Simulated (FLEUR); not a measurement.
# TlBr (Pm-3m) in FLEUR: further runs

One crystal, TlBr, is run at these levels: LDA; tasks: equation of state.

Everything below comes from runs of FLEUR MaX-R8.1 (later development tree). Logs are shortened: lines on timing, memory, paths and dates and some standing lists are left out, and cuts for length are marked.

**1. The crystal as given**

Symmetry: Pm-3m, No. 221, cubic system. The conventional cell has a = 3.980 Å, b = 3.980 Å, c = 3.980 Å, α = 90.00°, β = 90.00°, γ = 90.00°. Tl (site symmetry m-3m) is surrounded by 8 Br at 3.45 Å. Br (site symmetry m-3m) is surrounded by 8 Tl at 3.45 Å.

**2. Equation of state, LDA, 29.63 Å³/atom (volume scaled by 0.94)**

inp.xml reads:

```xml
<?xml version="1.0" encoding="UTF-8" standalone="no"?>
<fleurInput fleurInputVersion="0.39">
   <comment>
      TlBr                                                                                                
   </comment>
   <calculationSetup>
      <cutoffs Kmax="4.1" Gmax="12.7" GmaxXC="12.7" numbands="0"/>
      <scfLoop itmax="60" minDistance="0.00001" maxIterBroyd="15" imix="Anderson" alpha="0.05" precondParam="0.0" spinf="2.0" sdNocoIR="T"/>
      <coreElectrons ctail="T" frcor="F" kcrel="0" coretail_lmax="0"/>
      <xcFunctional name="vwn" relativisticCorrections="F"/>
      <magnetism jspins="1"/>
      <soc l_soc="F" theta="0.0" phi="0.0" spav="F"/>
      <expertModes spex="0" secvar="F"/>
      <geometryOptimization l_f="F" forcealpha="1.0" forcemix="BFGS" epsdisp="0.00001" epsforce="0.00001"/>
      <ldaU l_linMix="F" mixParam="0.05" spinf="1.0"/>
   </calculationSetup>
   <cell>
      <bzIntegration valenceElectrons="36.0" mode="hist" fermiSmearingEnergy="0.00183747">
         <kPointListSelection listName="default-1"/>
         <!-- k-points included here -->
         <xi:include xmlns:xi="http://www.w3.org/2001/XInclude" href="kpts.xml"> </xi:include>
      </bzIntegration>
      <!-- symmetry operations included here -->
      <xi:include xmlns:xi="http://www.w3.org/2001/XInclude" href="sym.xml"> </xi:include>
      <bulkLattice scale="0.9795861087">
         <bravaisMatrix>
            <row-1>    7.5211099759079998     0.0000000000000000     0.0000000000000000</row-1>
            <row-2>    0.0000000000000000     7.5211099759079998     0.0000000000000000</row-2>
            <row-3>    0.0000000000000000     0.0000000000000000     7.5211099759079998</row-3>
         </bravaisMatrix>
      </bulkLattice>
   </cell>
   <atomSpecies>
      <species name="Thallium (Tl)" element="Tl" atomicNumber="81">
         <mtSphere radius="2.66" gridPoints="879" logIncrement="0.015"/>
         <atomicCutoffs lmax="10" lnonsphr="10"/>
         <electronConfig flipSpins="F">
            <coreConfig>(1s1/2) (2s1/2) (2p1/2) (2p3/2) (3s1/2) (3p1/2) (3p3/2) (4s1/2) (3d3/2) (3d5/2) (4p1/2) (4p3/2) (4d3/2) (4d5/2) (4f5/2) (4f7/2) (5s1/2)</coreConfig>
            <valenceConfig>(5p1/2) (5p3/2) (6s1/2) (5d3/2) (5d5/2) (6p1/2) (6p3/2)</valenceConfig>
            <stateOccupation state="(6p1/2)" spinUp="0.166667" spinDown="0.166667"/>
            <stateOccupation state="(6p3/2)" spinUp="0.333333" spinDown="0.333333"/>
         </electronConfig>
         <energyParameters s="6" p="6" d="5" f="5"/>
         <lo type="SCLO" l="1" n="5" eDeriv="0"/>
         <lo type="SCLO" l="1" n="5" eDeriv="1"/>
         <lo type="SCLO" l="0" n="6" eDeriv="2"/>
         <lo type="SCLO" l="2" n="5" eDeriv="2"/>
         <lo type="SCLO" l="3" n="5" eDeriv="2"/>
      </species>
      <species name="Bromine (Br)" element="Br" atomicNumber="35">
         <mtSphere radius="2.66" gridPoints="879" logIncrement="0.014"/>
         <atomicCutoffs lmax="10" lnonsphr="10"/>
         <electronConfig flipSpins="F">
            <coreConfig>(1s1/2) (2s1/2) (2p1/2) (2p3/2) (3s1/2) (3p1/2) (3p3/2)</coreConfig>
            <valenceConfig>(3d3/2) (3d5/2) (4s1/2) (4p1/2) (4p3/2)</valenceConfig>
            <stateOccupation state="(4p1/2)" spinUp="0.833333" spinDown="0.833333"/>
            <stateOccupation state="(4p3/2)" spinUp="1.666667" spinDown="1.666667"/>
         </electronConfig>
         <energyParameters s="4" p="4" d="4" f="4"/>
         <lo type="SCLO" l="2" n="3" eDeriv="0"/>
         <lo type="SCLO" l="2" n="3" eDeriv="1"/>
         <lo type="SCLO" l="0" n="4" eDeriv="2"/>
         <lo type="SCLO" l="1" n="4" eDeriv="2"/>
         <lo type="SCLO" l="3" n="4" eDeriv="2"/>
      </species>
   </atomSpecies>
   <atomGroups>
      <atomGroup species="Thallium (Tl)">
         <relPos label="                   1">.0000000000 .0000000000 .0000000000</relPos>
         <force calculate="T" relaxXYZ="TTT"/>
      </atomGroup>
      <atomGroup species="Bromine (Br)">
         <relPos label="                   2">1.000/2.000 1.000/2.000 1.000/2.000</relPos>
         <force calculate="T" relaxXYZ="TTT"/>
      </atomGroup>
   </atomGroups>
   <output dos="F" band="F" slice="F">
      <checks vchk="F" cdinf="F"/>
      <bandDOS minEnergy="-.5*Htr" maxEnergy="0.5*Htr" sigma="0.015" storeEVData="T"/>
      <vacuumDOS vacdos="F" integ="F" star="F" nstars="0" locx1="0.0" locy1="0.0" locx2="0.0" locy2="0.0" nstm="0" tworkf="0.0"/>
      <unfoldingBand unfoldBand="F" supercellX="1" supercellY="1" supercellZ="1"/>
      <plotting iplot="0" polar="F">
         <plot TwoD="T" vec1="  1.0  0.0  0.0" vec2="  0.0  1.0  0.0" vec3="  0.0  0.0  1.0" zero="  0.0  0.0  0.0" file="plot"/>
      </plotting>
      <chargeDensitySlicing numkpt="0" minEigenval="0.0" maxEigenval="0.0" nnne="0" pallst="F"/>
      <specialOutput eonly="F"/>
      <moessbauerParams electricFieldGradient="T" isomerShift="T" coreHyperfine="T" valenceHyperfine="T"/>
      <magneticCircularDichroism mcd="F" energyLo="-10.0" energyUp="0.0"/>
   </output>
  <!-- We include the file relax.xml here to enable relaxations (see documentation) -->
  <xi:include xmlns:xi="http://www.w3.org/2001/XInclude" href="relax.xml"> <xi:fallback/> </xi:include>
</fleurInput>
```

Potentials or basis: all-electron, FLAPW.

Command:

```
> inpgen -f crystal.txt -profile fastHighL
> # inp.xml edited to the form shown
> fleur_MPI
```

Log:

```text
Welcome to FLEUR        (www.flapw.de)
      MaX-Release 8.1          (www.max-centre.eu)

 ========== k-point set info ==========
 Selected k-point list: default-1
 k-point list type: mesh
 7 x 7 x 7
 Number of k points: 20

 ------------Calculation Setup---------------------------
 Number of MPI-tasks      :            1
 Number of PE/node        :            1
 Number of OMP-threads    :            1
 Most efficient MPI parallelization for:
           1           2           4           5          10          20
 Additional eigenvalue parallelization possible
 Number of basis functions:          544
 Approximate size of matrices (H+S) per k-point:         0.004 GB
 --------------------------------------------------------
 Iteration:     1   Distance:       7.91240192 me/bohr^3
 Iteration:     2   Distance:       7.35087693 me/bohr^3
 Iteration:     3   Distance:       3.65949864 me/bohr^3
 Iteration:     4   Distance:       1.44458949 me/bohr^3
 Iteration:     5   Distance:       0.80179984 me/bohr^3
 Iteration:     6   Distance:       0.12474892 me/bohr^3
 Iteration:     7   Distance:       0.08929567 me/bohr^3
 Iteration:     8   Distance:       0.03570003 me/bohr^3
 Iteration:     9   Distance:       0.00566718 me/bohr^3
 Iteration:    10   Distance:       0.00981941 me/bohr^3
 Iteration:    11   Distance:       0.00080750 me/bohr^3
 Iteration:    12   Distance:       0.00017080 me/bohr^3
 Iteration:    13   Distance:       0.00008386 me/bohr^3
 Iteration:    14   Distance:       0.00001010 me/bohr^3
 Iteration:    15   Distance:       0.00000049 me/bohr^3

 ********************************************************************
 Run finished successfully
 Stop message:
   all done
 ********************************************************************
```

out.xml (last iteration):

```text
<iteration numberForCurrentRun="   15" overallNumber="   15">
         <energyParameters units="Htr">
            <atomicEP atomType="1" spin="1" branch="6s" branchLowest="-4.47" branchHighest="0.67" value="-0.0472276632"/>
            <atomicEP atomType="1" spin="1" branch="6p" branchLowest="-2.44" branchHighest="1.50" value="0.2013185238"/>
            <atomicEP atomType="1" spin="1" branch="5d" branchLowest="-13.40" branchHighest="-0.14" value="-0.1976106188"/>
            <atomicEP atomType="1" spin="1" branch="5f" branchLowest="-3.85" branchHighest="1.92" value="0.5275070972"/>
            <loAtomicEP atomType="1" spin="1" branch="5p" branchLowest="-22.01" branchHighest="-2.44" value="-2.5068036304"/>
            <loAtomicEP atomType="1" spin="1" branch="5p" branchLowest="-22.01" branchHighest="-2.44" value="-2.5068036304"/>
            <loAtomicEP atomType="1" spin="1" branch="6s" branchLowest="-4.47" branchHighest="0.67" value="-0.0472276632"/>
            <loAtomicEP atomType="1" spin="1" branch="5d" branchLowest="-13.40" branchHighest="-0.14" value="-0.2245149695"/>
            <loAtomicEP atomType="1" spin="1" branch="5f" branchLowest="-3.85" branchHighest="1.92" value="0.5274964024"/>
            <atomicEP atomType="2" spin="1" branch="4s" branchLowest="-8.31" branchHighest="-0.16" value="-0.3634118028"/>
            <atomicEP atomType="2" spin="1" branch="4p" branchLowest="-5.96" branchHighest="0.46" value="0.0725491588"/>
            <atomicEP atomType="2" spin="1" branch="4d" branchLowest="-2.06" branchHighest="1.49" value="0.4368523764"/>
            <atomicEP atomType="2" spin="1" branch="4f" branchLowest="-9.99" branchHighest="2.44" value="0.6153548633"/>
            <loAtomicEP atomType="2" spin="1" branch="3d" branchLowest="-9.99" branchHighest="-2.06" value="-2.0556609209"/>
            <loAtomicEP atomType="2" spin="1" branch="3d" branchLowest="-9.99" branchHighest="-2.06" value="-2.0556609209"/>
            <loAtomicEP atomType="2" spin="1" branch="4s" branchLowest="-8.31" branchHighest="-0.16" value="-0.3634118028"/>
            <loAtomicEP atomType="2" spin="1" branch="4p" branchLowest="-5.96" branchHighest="0.46" value="0.0670943884"/>
            <loAtomicEP atomType="2" spin="1" branch="4f" branchLowest="-9.99" branchHighest="2.44" value="0.6153567256"/>
         </energyParameters>
         <eigenvalues>
            <eigenvaluesAt spin="1" ikpt="1" k_x="0.00000000" k_y="0.00000000" k_z="0.00000000">
                      -2.4481897447       -2.4481897447       -2.4481897447       -2.0582037264       -2.0582037264
                      -2.0582037264       -2.0581874364       -2.0581874364       -0.3779809387       -0.2319126915
                      -0.2319126915       -0.2240204009       -0.2240204009       -0.2240204009       -0.0398665763
                       0.0846075583        0.0846075583        0.0846075583        0.3888348660        0.3888348660
                       0.4107066802        0.4107066802        0.4107066802        0.5674615472        0.6403163895
                       0.6403163895        0.6403163895        0.6958952923
            </eigenvaluesAt>
            <eigenvaluesAt spin="1" ikpt="2" k_x="0.00000000" k_y="0.00000000" k_z="0.14285714">
                      -2.4481931957       -2.4481895343       -2.4481895343       -2.0582038458       -2.0582038458
[... 74 lines left out ...]
               <shell n="3" l="2" isomerShift="0.00286"/>
               <shell n="4" l="1" isomerShift="1742.77370"/>
               <shell n="4" l="2" isomerShift="0.00079"/>
               <shell n="4" l="3" isomerShift="0.00000"/>
               <shell n="5" l="0" isomerShift="4315.45043"/>
            </coreIsomerShift>
            <coreIsomerShift atomType="2" isTotal="44425.41550">
               <shell n="1" l="0" isomerShift="39614.62286"/>
               <shell n="2" l="0" isomerShift="4098.74226"/>
               <shell n="2" l="1" isomerShift="44.11765"/>
               <shell n="3" l="0" isomerShift="660.69605"/>
               <shell n="3" l="1" isomerShift="7.23668"/>
            </coreIsomerShift>
            <isomerShift atomType="1" nucleusRadius="0.0001391" averageDensity="2735410.20922"/>
            <isomerShift atomType="2" nucleusRadius="0.0001017" averageDensity="44498.13966"/>
            <electricFieldGradient atomType="1" VXX="0.00000" VYY="0.00000" VZZ="0.00000" asymParam="0.00000">
            </electricFieldGradient>
            <electricFieldGradient atomType="2" VXX="0.00000" VYY="0.00000" VZZ="0.00000" asymParam="0.00000">
            </electricFieldGradient>
         </moessbauerParams>
         <totalEnergy                                    value="   -22881.0312701033" units="Htr">
            <sumOfEigenvalues                            value="   -14031.1032364358">
               <coreElectrons value="-13993.2349363421"/>
               <valenceElectrons value="-37.8683000937"/>
            </sumOfEigenvalues>
            <densityCoulombPotentialIntegral value="-39585.7316016324"/>
            <densityEffectivePotentialIntegral value="-40196.0246498330"/>
            <chargeDenXCDenIntegral value="-459.8664502957"/>
            <FockExchangeEnergyValence value="0.0000000000"/>
            <FockExchangeEnergyCore value="0.0000000000"/>
            <atomTypeDependentContributions atomType="1">
               <electronNucleiInteractionDifferentMTs value="25605.5137987382"/>
               <MadelungTerm value="-35.1487376823"/>
            </atomTypeDependentContributions>
            <atomTypeDependentContributions atomType="2">
               <electronNucleiInteractionDifferentMTs value="3141.4993093723"/>
               <MadelungTerm value="-11.0585865958"/>
            </atomTypeDependentContributions>
            <tkbTimesEntropy value="0.0000000000"/>
            <freeEnergy value="-22881.0312701033"/>
            <extrapolationTo0K value="-22881.0312701033"/>
         </totalEnergy>
         <densityConvergence units="me/bohr^3">
            <chargeDensity spin="1" distance="0.0000004896"/>
         </densityConvergence>
      </iteration>
```

Run time: 77 s. Hardware: 1 thread of Intel Xeon at 2.50GHz (Skylake/Cascade Lake), shared host; peak memory 0.07 GiB.

Results:

- Free energy: -622624.5796 eV
- Band gap on the k mesh: 2.06 eV, direct
- Valence electrons inside the program's atomic spheres: Tl 17.18; Br 16.07 (radii Tl 2.66, Br 2.66 bohr)

Caveat: spin-orbit coupling is left out, which as a rule narrows the gap of such compounds by several tenths of an eV; an odd mesh through Γ misses points on the zone boundary, where band edges often lie.

**3. Equation of state, LDA, 30.26 Å³/atom (volume scaled by 0.96)**

inp.xml, as its differences from that of step 2:

```diff
@@ -24,3 +24,3 @@
       <xi:include xmlns:xi="http://www.w3.org/2001/XInclude" href="sym.xml"> </xi:include>
-      <bulkLattice scale="0.9795861087">
+      <bulkLattice scale="0.9864848297">
          <bravaisMatrix>
```

Potentials or basis: all-electron, FLAPW.

Command:

```
> inpgen -f crystal.txt -profile fastHighL
> # inp.xml edited to the form shown
> fleur_MPI
```

Run time: 80 s. Hardware: 1 thread of Intel Xeon at 2.50GHz (Skylake/Cascade Lake), shared host; peak memory 0.07 GiB.

It converged, with:

```
Free energy                                           : -622624.5665 eV
Band gap on the k mesh                                : 2.09 eV, direct
Valence electrons inside the program's atomic spheres : Tl 17.17; Br 16.06 (radii Tl 2.66, Br 2.66 bohr)
```

Caveat: spin-orbit coupling is left out, which as a rule narrows the gap of such compounds by several tenths of an eV; an odd mesh through Γ misses points on the zone boundary, where band edges often lie.

**4. Equation of state, LDA, 31.52 Å³/atom**

inp.xml, as its differences from that of step 3:

```diff
@@ -24,3 +24,3 @@
       <xi:include xmlns:xi="http://www.w3.org/2001/XInclude" href="sym.xml"> </xi:include>
-      <bulkLattice scale="0.9864848297">
+      <bulkLattice scale="1.0000000000">
          <bravaisMatrix>
```

Command:

```
> inpgen -f crystal.txt -profile fastHighL
> # inp.xml edited to the form shown
> fleur_MPI
```

Run time: 83 s. Hardware: 1 thread of Intel Xeon at 2.50GHz (Skylake/Cascade Lake), shared host; peak memory 0.07 GiB.

Results (log left out):

```yaml
Free_energy: -622624.5295 eV
Band_gap_on_the_k_mesh: 2.14 eV, direct
Valence_electrons_inside_the_program's_atomic_spheres: Tl 17.16; Br 16.05 (radii Tl 2.66, Br 2.66 bohr)
```

Caveat: spin-orbit coupling is left out, which as a rule narrows the gap of such compounds by several tenths of an eV; an odd mesh through Γ misses points on the zone boundary, where band edges often lie.

**5. Equation of state, LDA, 32.78 Å³/atom (volume scaled by 1.04)**

inp.xml, as its differences from that of step 4:

```diff
@@ -24,3 +24,3 @@
       <xi:include xmlns:xi="http://www.w3.org/2001/XInclude" href="sym.xml"> </xi:include>
-      <bulkLattice scale="1.0000000000">
+      <bulkLattice scale="1.0131594038">
          <bravaisMatrix>
```

Command:

```
> inpgen -f crystal.txt -profile fastHighL
> # inp.xml edited to the form shown
> fleur_MPI
```

It took 85 s on 1 thread of Intel Xeon at 2.50GHz (Skylake/Cascade Lake), shared host; peak memory 0.07 GiB.

Results (log left out):

- Free energy: -622624.4809 eV
- Band gap on the k mesh: 2.18 eV, direct
- Valence electrons inside the program's atomic spheres: Tl 17.14; Br 16.04 (radii Tl 2.66, Br 2.66 bohr)

Caveat: spin-orbit coupling is left out, which as a rule narrows the gap of such compounds by several tenths of an eV; an odd mesh through Γ misses points on the zone boundary, where band edges often lie.

**6. Equation of state, LDA, 33.41 Å³/atom (volume scaled by 1.06)**

inp.xml, as its differences from that of step 5:

```diff
@@ -24,3 +24,3 @@
       <xi:include xmlns:xi="http://www.w3.org/2001/XInclude" href="sym.xml"> </xi:include>
-      <bulkLattice scale="1.0131594038">
+      <bulkLattice scale="1.0196128224">
          <bravaisMatrix>
```

Potentials or basis: all-electron, FLAPW.

Command:

```
> inpgen -f crystal.txt -profile fastHighL
> # inp.xml edited to the form shown
> fleur_MPI
```

Wall time 89 s (1 thread of Intel Xeon at 2.50GHz (Skylake/Cascade Lake), shared host); peak memory 0.07 GiB.

The run converged. Its results:

| Property | Result |
| --- | --- |
| Free energy | -622624.4532 eV |
| Band gap on the k mesh | 2.21 eV, direct |
| Valence electrons inside the program's atomic spheres | Tl 17.14; Br 16.03 (radii Tl 2.66, Br 2.66 bohr) |

Caveat: spin-orbit coupling is left out, which as a rule narrows the gap of such compounds by several tenths of an eV; an odd mesh through Γ misses points on the zone boundary, where band edges often lie.

**7. Equation of state, LDA**

Potentials or basis: all-electron, FLAPW.

No new run: the results of the series are fitted here.

Results:

| Quantity | Value |
| --- | --- |
| Equilibrium volume | 28.26 Å³/atom (rough: see the caveat) |
| Bulk modulus | 33 GPa (rough) |

Energy against volume, from the lowest point:
```csv
volume (Å³/atom),energy (meV/atom)
29.631,0.00
30.262,6.52
31.522,25.04
32.783,49.33
33.414,63.19
```

Caveat: the minimum lies near or beyond the end of the volumes run.
